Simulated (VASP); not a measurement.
# GaAs (P6_3mc) in VASP: notebook

One crystal, GaAs, is run at these levels: RPBE, revPBE; tasks: relaxation of cell and atoms.

Program: VASP 6.6.1. These are calculated values, not measurements. Logs are shortened: lines on timing, memory, paths and dates and some standing lists are left out, and cuts for length are marked.

## (1) The structure

The structure is hexagonal, space group P6_3mc (No. 186). The conventional cell has a = 3.994 Å, b = 3.994 Å, c = 6.586 Å, α = 90.00°, β = 90.00°, γ = 120.00°. As (site symmetry 3m) has 4 Ga at 2.45 to 2.46 Å as nearest neighbours. Ga (site symmetry 3m) is surrounded by 4 As at 2.45 to 2.46 Å.

Measurements of this composition are mostly on another form, of space group No. 216.

## (2) Relaxation of cell and atoms, RPBE

INCAR reads:

```
  PREC = Accurate
  ENCUT = 600
  EDIFF = 1E-6
  ISMEAR = -1
  SIGMA = 0.05
  LREAL = False
  LASPH = True
  NELM = 60
  ALGO = Fast
  ISIF = 3
  LWAVE = False
  LCHARG = False
  GGA = RP
  IBRION = 2
  NSW = 60
  EDIFFG = -0.01
```

KPOINTS reads:

```
Automatic mesh
0
Gamma
  8 8 4
```

POSCAR reads:

```
GaAs
1.0
    3.9935904432      0.0000000000      0.0000000000
   -1.9967952216      3.4585507761      0.0000000000
    0.0000000000      0.0000000000      6.5861091900
As Ga
2 2
Direct
    0.6666666667      0.3333333333      0.8740159000
    0.3333333333      0.6666666667      0.3740159000
    0.6666666667      0.3333333333      0.4999841000
    0.3333333333      0.6666666667      0.9999841000
```

Potentials or basis: VASP PAW PBE potentials, release 64 (As, Ga_d).

Launch:

```bash
cat potpaw_PBE.64/As/POTCAR potpaw_PBE.64/Ga_d/POTCAR > POTCAR
mpirun -np 1 vasp_std > vasp.out
```

OUTCAR:

```text
PREC = Accurate
   ENCUT = 600
   EDIFF = 1E-6
   ISMEAR = -1
   LREAL = False
   LASPH = True
   NELM = 60
   ISIF = 3
   GGA = RP
   IBRION = 2
   NSW = 60
   EDIFFG = -0.01

 ion  position               nearest neighbor table
   1  0.667  0.333  0.874-   4 2.45   4 2.45   4 2.45   3 2.46
   2  0.333  0.667  0.374-   3 2.45   3 2.45   3 2.45   4 2.46
   3  0.667  0.333  0.500-   2 2.45   2 2.45   2 2.45   1 2.46
   4  0.333  0.667  1.000-   1 2.45   1 2.45   1 2.45   2 2.46

  LATTYP: Found a hexagonal cell.
 ALAT       =     3.9935904432
 C/A-ratio  =     1.6491699096

  Lattice vectors:

 A1 = (   3.9935904432,   0.0000000000,   0.0000000000)
 A2 = (  -1.9967952216,   3.4585507761,   0.0000000000)
 A3 = (   0.0000000000,   0.0000000000,   6.5861091900)

Analysis of symmetry for initial positions (statically):
=====================================================================
 Subroutine PRICEL returns:
 Original cell was already a primitive cell.

 Routine SETGRP: Setting up the symmetry group for a
 hexagonal supercell.

 Subroutine GETGRP returns: Found 12 space group operations
 (whereof  6 operations were pure point group operations)
 out of a pool of 24 trial point group operations.

The static configuration has the point symmetry C_3v.
 The point group associated with its full space group is C_6v.

Analysis of symmetry for dynamics (positions and initial velocities):
=====================================================================
 Subroutine PRICEL returns:
 Original cell was already a primitive cell.

 Routine SETGRP: Setting up the symmetry group for a
 hexagonal supercell.

 Subroutine GETGRP returns: Found 12 space group operations
 (whereof  6 operations were pure point group operations)
 out of a pool of 24 trial point group operations.

The dynamic configuration has the point symmetry C_3v.
 The point group associated with its full space group is C_6v.

 Subroutine INISYM returns: Found 12 space group operations
 (whereof  6 operations are pure point group operations),
 and found     1 'primitive' translations

----------------------------------------------------------------------------------------

                                     Primitive cell

  volume of cell :      90.9676

  direct lattice vectors                    reciprocal lattice vectors
     3.993590443  0.000000000  0.000000000     0.250401240  0.144569223  0.000000000
    -1.996795222  3.458550776  0.000000000     0.000000000  0.289138447  0.000000000
     0.000000000  0.000000000  6.586109190     0.000000000  0.000000000  0.151834713

  length of vectors
     3.993590443  3.993590443  6.586109190     0.289138447  0.289138447  0.151834713

  position of ions in fractional coordinates (direct lattice)
     0.666666667  0.333333333  0.874015900
     0.333333333  0.666666667  0.374015900
     0.666666667  0.333333333  0.499984100
     0.333333333  0.666666667  0.999984100

  ion indices of the primitive-cell ions
   primitive index   ion index
                 1           1
                 2           2
                 3           3
                 4           4

----------------------------------------------------------------------------------------

 KPOINTS: Automatic mesh

Automatic generation of k-mesh.
 Grid dimensions read from file:
 generate k-points for:    8    8    4

 Generating k-lattice:

  Cartesian coordinates                     Fractional coordinates (reciprocal lattice)
     0.031300155  0.018071153  0.000000000     0.125000000  0.000000000  0.000000000
     0.000000000  0.036142306  0.000000000     0.000000000  0.125000000  0.000000000
     0.000000000  0.000000000  0.037958678     0.000000000  0.000000000  0.250000000

  Length of vectors
     0.036142306  0.036142306  0.037958678

  Shift w.r.t. Gamma in fractional coordinates (k-lattice)
     0.000000000  0.000000000  0.000000000

 Subroutine IBZKPT returns following result:
 ===========================================

 Found     30 irreducible k-points:

 Following reciprocal coordinates:
            Coordinates               Weight
  0.000000  0.000000  0.000000      1.000000
  0.125000  0.000000  0.000000      6.000000
  0.250000  0.000000  0.000000      6.000000
  0.375000  0.000000  0.000000      6.000000
  0.500000  0.000000  0.000000      3.000000
  0.125000  0.125000  0.000000      6.000000
[... 16 lines left out ...]
  0.250000  0.000000  0.500000      6.000000
  0.375000  0.000000  0.500000      6.000000
 [... further k-points ...]
   k-points           NKPTS =     30   k-points in BZ     NKDIM =     30   number of bands    NBANDS=     22
   number of dos      NEDOS =    301   number of ions     NIONS =      4
   total plane-waves  NPLWV =  55296
   dimension x,y,z NGX =    32 NGY =   32 NGZ =   54
   dimension x,y,z NGXF=    64 NGYF=   64 NGZF=  108
   ions per type =               2   2
   NGX,Y,Z   is equivalent  to a cutoff of  13.32, 13.32, 13.63 a.u.
   NGXF,Y,Z  is equivalent  to a cutoff of  26.64, 26.64, 27.26 a.u.
 SYSTEM =  unknown system
   PREC   = accura    normal or accurate (medium, high low for compatibility)
   ISTART =      0    job   : 0-new  1-cont  2-samecut
   ICHARG =      2    charge: 1-file 2-atom 10-const
   ISPIN  =      1    spin polarized calculation?
   LNONCOLLINEAR =      F non collinear calculations
   LSORBIT =      F    spin-orbit coupling
   LASPH  =      T    aspherical Exc in radial PAW
   ENCUT  =  600.0 eV  44.10 Ry    6.64 a.u.   7.98  7.98 13.15*2*pi/ulx,y,z
   NELM   =     60;   NELMIN=  2; NELMDL= -5     # of ELM steps
   EDIFF  = 0.1E-05   stopping-criterion for ELM
   LREAL  =      F    real-space projection
   EDIFFG = -.1E-01   stopping-criterion for IOM
   NSW    =     60    number of steps for IOM
   IBRION =      2    ionic relax: 0-MD 1-quasi-New 2-CG
   NFREE  =      1    steps in history (QN), initial steepest desc. (CG)
   ISIF   =      3    stress and relaxation
   ISYM   =      2    0-nonsym 1-usesym 2-fastsym
   POTIM  = 0.5000    time-step for ionic-motion
   TEBEG  =    0.0;   TEEND  =   0.0 temperature during run
   PSTRESS=    0.0 pullay stress
   NELECT =      36.0000    total number of electrons
   NUPDOWN=      -1.0000    fix difference up-down
   EMIN   =  10.00;   EMAX   =-10.00  energy-range for DOS
   EFERMI =   0.00;   METHOD = LEGACY
   ISMEAR =    -1;   SIGMA  =   0.05  broadening in eV -4-tet -1-fermi 0-gaus
   EFERMI_NEDOS =   21; number of points for ismear=-14 and -15
   IALGO  =     68    algorithm
   IMIX   =      4    mixing-type and parameters
     AMIX     =   0.40;   BMIX     =  1.00
     AMIX_MAG =   1.60;   BMIX_MAG =  1.00
  volume/ion in A,a.u.               =      22.74       153.47
  Fermi-wavevector in a.u.,A,eV,Ry     =   1.201933  2.271323 19.655549  1.444642
  Thomas-Fermi vector in A             =   2.337728
   LORBIT       =      0    0 simple, 1 ext, 2 COOP (PROOUT), +10 PAW based schemes
   GGA     = RP    functional components
   LHFCALC =     F    Hartree Fock is set to
   AEXX    =    0.0000 exact exchange contribution
   IVDW    =     0    specifies the selected vdW correction
   LEPSILON=     F    determine dielectric tensor
   LRPA    =     F    only Hartree local field effects (RPA)
 conjugate gradient relaxation of ions
 non-spin polarized calculation
 RMM-DIIS sequential band-by-band and
  energy-cutoff  :      600.00
  volume of cell :       90.97
 maximum number of plane-waves:      3062
 NGX is ok and might be reduce to    32
   NGX = 15   NGY = 15   NGZ = 27

--------------------------------------- Ionic step        1  -------------------------------------------

 number of electron      35.9999993 magnetization

 Free energy of the ion-electron system (eV)
  ---------------------------------------------------
  ext. energy  EPLUGINS =         0.00000000
  ---------------------------------------------------
  free energy    TOTEN  =       -15.05206609 eV

  energy without entropy =      -15.05204493  energy(sigma->0) =      -15.05205551

------------------------ aborting loop because EDIFF is reached ----------------------------------------

  FORCE on cell =-STRESS in cart. coord.  units (eV):
  Direction    XX          YY          ZZ          XY          YZ          ZX
  --------------------------------------------------------------------------------------
  -------------------------------------------------------------------------------------
  Total        2.7646000      2.7646000      2.6779477      0.0000000      0.0000000      0.0000000
  in kB       48.6918495     48.6918495     47.1656755      0.0000000      0.0000000      0.0000000
  external PRESSURE =      48.1831248 kB  Pullay stress =       0.0000000 kB

 VOLUME and BASIS-vectors are now :
 -----------------------------------------------------------------------------
  energy-cutoff  :      600.00
  volume of cell :       90.97
      direct lattice vectors                 reciprocal lattice vectors
     3.993590443  0.000000000  0.000000000     0.250401240  0.144569223  0.000000000
    -1.996795222  3.458550776  0.000000000     0.000000000  0.289138447  0.000000000
     0.000000000  0.000000000  6.586109190     0.000000000  0.000000000  0.151834713
[... 229 lines left out ...]
 POSITION                                       TOTAL-FORCE (eV/Angst)
 -----------------------------------------------------------------------------------
      2.04730      1.18201      5.89755         0.000000      0.000000      0.006333
     -0.00000      2.36402      2.52386        -0.000000      0.000000      0.006333
      2.04730      1.18201      3.37335        -0.000000     -0.000000     -0.006333
     -0.00000      2.36402      6.74704         0.000000     -0.000000     -0.006333
 -----------------------------------------------------------------------------------
    total drift:                               -0.000000     -0.000000     -0.007020

  FREE ENERGIE OF THE ION-ELECTRON SYSTEM (eV)
  ---------------------------------------------------
  free  energy   TOTEN  =       -15.1503312375 eV

  energy  without entropy=      -15.1494994199  energy(sigma->0) =      -15.14991533

--------------------------------------- Ionic step        8  -------------------------------------------

 number of electron      36.0000013 magnetization

 Free energy of the ion-electron system (eV)
  ---------------------------------------------------
  ext. energy  EPLUGINS =         0.00000000
  ---------------------------------------------------
  free energy    TOTEN  =       -15.15032777 eV

  energy without entropy =      -15.14949928  energy(sigma->0) =      -15.14991353

 E-fermi :   3.4655     XC(G=0):  -9.0401

 val. band max:        3.4000540986   @ k =   0.0000   0.0000   0.0000
 cond. band min:       3.4679430755   @ k =   0.0000   0.0000   0.0000
 fundamental gap:      0.0678889769
 Fermi energy:         3.4654689609

 k-point     1 :       0.0000    0.0000    0.0000
  band No.  band energies     occupation
      1     -11.4272      2.00000
      2     -11.3721      2.00000
      3     -11.3697      2.00000
      4     -11.3697      2.00000
      5     -11.3602      2.00000
      6     -11.3602      2.00000
[... 14 lines left out ...]
     21       6.9174      0.00000
     22       6.9174      0.00000
[... 552 lines left out ...]
  band No.  band energies     occupation
      1     -11.4345      2.00000
      2     -11.4345      2.00000
      3     -11.3516      2.00000
      4     -11.3516      2.00000
      5     -11.3492      2.00000
      6     -11.3492      2.00000
[... 14 lines left out ...]
     21       6.7663      0.00000
     22       6.7663      0.00000

 [... further k-points ...]

------------------------ aborting loop because EDIFF is reached ----------------------------------------

  FORCE on cell =-STRESS in cart. coord.  units (eV):
  Direction    XX          YY          ZZ          XY          YZ          ZX
  --------------------------------------------------------------------------------------
  -------------------------------------------------------------------------------------
  Total        0.0359594      0.0359594      0.0113888      0.0000000      0.0000000      0.0000000
  in kB        0.5881968      0.5881968      0.1862895      0.0000000      0.0000000      0.0000000
  external PRESSURE =       0.4542277 kB  Pullay stress =       0.0000000 kB

 VOLUME and BASIS-vectors are now :
 -----------------------------------------------------------------------------
  energy-cutoff  :      600.00
  volume of cell :       97.95
      direct lattice vectors                 reciprocal lattice vectors
     4.094270744  0.000000000  0.000000000     0.244243740  0.141014189 -0.000000000
    -2.047135372  3.545742474 -0.000000000     0.000000000  0.282028378 -0.000000000
     0.000000000  0.000000000  6.747095520     0.000000000  0.000000000  0.148211923

 POSITION                                       TOTAL-FORCE (eV/Angst)
 -----------------------------------------------------------------------------------
      2.04714      1.18191      5.89732         0.000000      0.000000      0.003391
     -0.00000      2.36383      2.52377        -0.000000      0.000000      0.003391
      2.04714      1.18191      3.37319        -0.000000     -0.000000     -0.003391
     -0.00000      2.36383      6.74674         0.000000     -0.000000     -0.003391
 -----------------------------------------------------------------------------------
    total drift:                               -0.000000     -0.000000      0.003326

  FREE ENERGIE OF THE ION-ELECTRON SYSTEM (eV)
  ---------------------------------------------------
  free  energy   TOTEN  =       -15.1503277697 eV

  energy  without entropy=      -15.1494992847  energy(sigma->0) =      -15.14991353

 reached required accuracy - stopping structural energy minimisation
```

Wall time 3.9 min (1 thread of Intel Xeon Platinum 8559C (Emerald Rapids), shared host); peak memory 0.27 GiB.

What came out:

```yaml
Free_energy: -15.1503 eV
Relaxed_volume: 24.49 Å³/atom
Relaxed_cell: a = 4.094 Å, b = 4.094 Å, c = 6.747 Å, α = 90.00°, β = 90.00°, γ = 120.00°
Space_group_after_relaxing_to_0.05_Å: P6_3mc (No. 186)
Energy_gained_by_relaxing: 24.6 meV/atom
Ionic_steps: 8
Pressure_after_relaxing: 0.0 GPa
Largest_force_after_relaxing: 0.003 eV/Å
Band_gap_on_the_k_mesh: 0.07 eV, direct
```

Forces in eV/Å, atoms in the order of the input:
```
As   0.000  0.000  0.003
As   0.000  0.000  0.003
Ga   0.000  0.000 -0.003
Ga   0.000  0.000 -0.003
```

The path:
| step | energy change (eV) | largest force (eV/Å) | pressure (GPa) | volume (Å³) |
| --- | --- | --- | --- | --- |
| 1 | 0.0000 | 0.0173 | 4.82 | 90.97 |
| 2 | -0.0898 | 0.0254 | -1.14 | 100.27 |
| 3 | -0.0982 | 0.0176 | 0.00 | 97.99 |
| 4 | -0.0982 | 0.0173 | 0.19 | 97.84 |
| 5 | -0.0982 | 0.0005 | 0.10 | 97.86 |
| 6 | -0.0982 | 0.0001 | 0.09 | 97.87 |
| 7 | -0.0983 | 0.0063 | -0.06 | 97.97 |
| 8 | -0.0983 | 0.0034 | 0.05 | 97.95 |

Final structure:
```
As Ga
1.0
     4.09427    0.00000    0.00000
    -2.04714    3.54574    0.00000
     0.00000    0.00000    6.74710
As Ga
2 2
Direct
  0.66667 0.33333 0.87405
  0.33333 0.66667 0.37405
  0.66667 0.33333 0.49995
  0.33333 0.66667 0.99995
```

Caveat: the PAW data sets were made with another functional, which shifts forces and pressure a little.

(Part 1 of 2 ends here.)
